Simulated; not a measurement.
PtPb: levels along high-symmetry lines

```
Pt Pb
1.0
     4.25000    0.00000    0.00000
    -2.12500    3.68061    0.00000
     0.00000    0.00000    5.45600
Pt Pb
2 2
Direct
  0.33333 0.66667 0.25000
  0.66667 0.33333 0.75000
  0.00000 0.00000 0.00000
  0.00000 0.00000 0.50000
```

Atoms are numbered in the order listed.

The geometry is COD entry 1522617, unchecked; take it as a test cell. It is an old determination, and later ones may differ.

No spin–orbit coupling, which matters for the heavy atoms here.

These are results of DFT, PBE, all-electron LAPW, scalar-relativistic, not measurements.

The runs use a Γ-centred 10×10×7 k mesh, Fermi–Dirac smearing of 0.05 eV, basis error target 0.5 meV/atom, no spin polarisation.

Points in fractions of the reciprocal vectors of this cell: Γ (0, 0, 0), M (0.5, 0, 0), K (0.333, 0.333, 0), A (0, 0, 0.5), L (0.5, 0, 0.5), H (0.333, 0.333, 0.5). The path joins them by straight lines in the order Γ–M–K–Γ–A–L–H–A–L; legs that retrace an earlier one aren't tabulated. Energies are in eV from the Fermi level.

Question: Metal or insulator at this level of theory?

Answer: No gap opens: metallic or semimetallic.

Question: Tabulate bands 85 to 90, counted from the lowest band of the run, along the path.

Answer: 
| k (1/Å) | point | band 85 | band 86 | band 87 | band 88 | band 89 | band 90 |
| --- | --- | --- | --- | --- | --- | --- | --- |
| 0.00 | Γ | -2.66 | -2.37 | -1.39 | 2.00 | 3.31 | 3.31 |
| 0.12 |  | -2.42 | -2.36 | -1.33 | 1.61 | 2.92 | 3.36 |
| 0.24 |  | -2.27 | -2.08 | -1.21 | 0.78 | 2.16 | 3.10 |
| 0.37 |  | -2.11 | -1.69 | -1.10 | -0.15 | 1.33 | 2.55 |
| 0.49 |  | -1.98 | -1.27 | -1.21 | -0.78 | 0.55 | 1.93 |
| 0.61 |  | -1.89 | -1.72 | -0.84 | -0.82 | -0.15 | 1.35 |
| 0.73 |  | -2.00 | -1.83 | -0.84 | -0.70 | -0.40 | 0.93 |
| 0.85 | M | -2.07 | -1.82 | -0.93 | -0.85 | -0.16 | 0.77 |
| 0.92 |  | -2.08 | -1.84 | -1.09 | -0.84 | -0.17 | 0.83 |
| 0.99 |  | -2.11 | -1.89 | -1.39 | -0.81 | -0.17 | 0.99 |
| 1.06 |  | -2.14 | -1.95 | -1.65 | -0.75 | -0.18 | 1.24 |
| 1.14 |  | -2.13 | -2.01 | -1.81 | -0.69 | -0.19 | 1.55 |
| 1.21 |  | -2.11 | -2.06 | -1.91 | -0.64 | -0.20 | 1.91 |
| 1.28 |  | -2.10 | -2.08 | -1.97 | -0.60 | -0.20 | 2.30 |
| 1.35 | K | -2.10 | -2.09 | -2.00 | -0.58 | -0.20 | 2.71 |
| 1.49 |  | -2.14 | -2.07 | -1.88 | -0.63 | -0.23 | 2.03 |
| 1.63 |  | -2.05 | -1.99 | -1.59 | -0.72 | -0.45 | 1.83 |
| 1.77 |  | -2.05 | -1.29 | -1.08 | -0.91 | -0.72 | 2.18 |
| 1.91 |  | -2.11 | -1.44 | -1.05 | -0.33 | 0.15 | 2.92 |
| 2.05 |  | -2.25 | -1.95 | -1.17 | 0.58 | 1.48 | 3.87 |
| 2.19 |  | -2.37 | -2.35 | -1.32 | 1.51 | 2.74 | 3.47 |
| 2.33 | Γ | -2.66 | -2.37 | -1.39 | 2.00 | 3.31 | 3.31 |
| 2.41 |  | -2.50 | -2.38 | -1.32 | 2.00 | 3.31 | 3.31 |
| 2.50 |  | -2.35 | -2.35 | -1.10 | 2.00 | 3.31 | 3.31 |
| 2.58 |  | -2.22 | -2.22 | -0.71 | 2.02 | 3.32 | 3.32 |
| 2.66 |  | -2.14 | -2.14 | -0.12 | 2.05 | 3.33 | 3.33 |
| 2.74 |  | -2.10 | -2.10 | 0.62 | 2.09 | 3.37 | 3.37 |
| 2.83 |  | -2.11 | -2.11 | 1.39 | 2.10 | 3.43 | 3.43 |
| 2.91 | A | -2.16 | -2.16 | 1.94 | 1.94 | 3.54 | 3.54 |
| 3.03 |  | -2.17 | -2.17 | 1.64 | 1.64 | 3.30 | 3.30 |
| 3.15 |  | -2.19 | -2.19 | 0.98 | 0.98 | 3.17 | 3.17 |
| 3.27 |  | -2.20 | -2.20 | 0.23 | 0.23 | 2.84 | 2.84 |
| 3.40 |  | -2.22 | -2.22 | -0.44 | -0.44 | 2.51 | 2.51 |
| 3.52 |  | -2.26 | -2.26 | -0.96 | -0.96 | 2.26 | 2.26 |
| 3.64 |  | -2.29 | -2.29 | -1.28 | -1.28 | 2.09 | 2.09 |
| 3.76 | L | -2.31 | -2.31 | -1.39 | -1.39 | 2.03 | 2.03 |
| 3.83 |  | -2.31 | -2.31 | -1.38 | -1.38 | 1.75 | 1.75 |
| 3.90 |  | -2.32 | -2.32 | -1.34 | -1.34 | 1.20 | 1.20 |
| 3.97 |  | -2.34 | -2.34 | -1.29 | -1.29 | 0.61 | 0.61 |
| 4.04 |  | -2.36 | -2.36 | -1.23 | -1.23 | 0.04 | 0.04 |
| 4.11 |  | -2.33 | -2.33 | -1.17 | -1.17 | -0.46 | -0.46 |
| 4.18 |  | -2.15 | -2.15 | -1.13 | -1.13 | -0.85 | -0.85 |
| 4.25 | H | -2.06 | -2.06 | -1.13 | -1.13 | -1.00 | -1.00 |
| 4.39 |  | -2.27 | -2.27 | -0.94 | -0.94 | -0.70 | -0.70 |
| 4.54 |  | -2.23 | -2.23 | -0.75 | -0.75 | 0.05 | 0.05 |
| 4.68 |  | -2.16 | -2.16 | -0.44 | -0.44 | 0.93 | 0.93 |
| 4.82 |  | -2.15 | -2.15 | 0.08 | 0.08 | 1.84 | 1.84 |
| 4.96 |  | -2.17 | -2.17 | 0.79 | 0.79 | 2.68 | 2.68 |
| 5.10 |  | -2.17 | -2.17 | 1.56 | 1.56 | 3.23 | 3.23 |
| 5.24 | A | -2.16 | -2.16 | 1.94 | 1.94 | 3.54 | 3.54 |

Timing: the run behind this (4 atoms in its input) took 3.4 min (wall time) on one thread (processor not recorded). The command was `dft run input.yaml --threads 1 --pin off --max-ram 3072MiB --backend cpu --events-out ev --progress --plain --runs-dir out`. The program was a development build.
